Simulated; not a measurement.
Crystal: TaCuN2.

```xyz
4
Lattice="1.5680 0.9053 5.8127 -1.5680 0.9053 5.8127 0.0000 -1.8106 5.8127" Properties=species:S:1:pos:R:3 pbc="T T T"
Ta    0.0000    0.0000    8.7190
Cu    0.0000    0.0000    0.0000
N     0.0000    0.0000   15.3629
N     0.0000    0.0000    2.0751
```

Base run:

| Property | Result |
| --- | --- |
| Program | unnamed code |
| Functional | PBEsol |
| Potentials or basis | built-in PAW |
| Cutoff | 420 eV (not typed: the program's choice for these potentials) |
| k mesh | 10 × 10 × 10 |
| Occupations | fermi-dirac, width 0.05 eV |
| Spin | no spin polarisation |
| Hubbard terms | Cu d U = 6 eV, Ta d U = 6 eV |

Its results: band gap on the k mesh 1.32 eV, indirect (least direct gap 1.86 eV); pressure 23.8 GPa; largest force 6.171 eV/Å.

The run is repeated on the same cell with these changes: hubbard terms from Cu d U = 6 eV, Ta d U = 6 eV to Cu d U = 3 eV, Ta d U = 3 eV. What comes out?

Band gap on the k mesh 1.15 eV, indirect (least direct gap 1.85 eV); pressure 20.4 GPa; largest force 6.285 eV/Å.

Caveats: the k mesh misses the band edges, so the gap on the mesh is wider than the one along the path; spin-orbit coupling is left out, which moves the levels of the heavy elements; the PAW data sets come from PBE, with cores solved anew for the run's functional, which leaves a small shift of forces and pressure; forces of over 1 eV/Å show positions far from the minimum, so gaps and moduli don't describe the material at rest.

Of two timed runs behind this (PBEsol+U band structure; inputs of 4 atoms), the shorter needed 12 s of wall time and the longer 13 s, on 2 threads of Arm Neoverse V1. Launch command: `dft run input.yaml --threads 2 --pin off --max-ram 5632MiB --backend cpu --events-out ev --progress --plain --runs-dir out`. The hosts were shared, so the times are rough. The program was a development build.
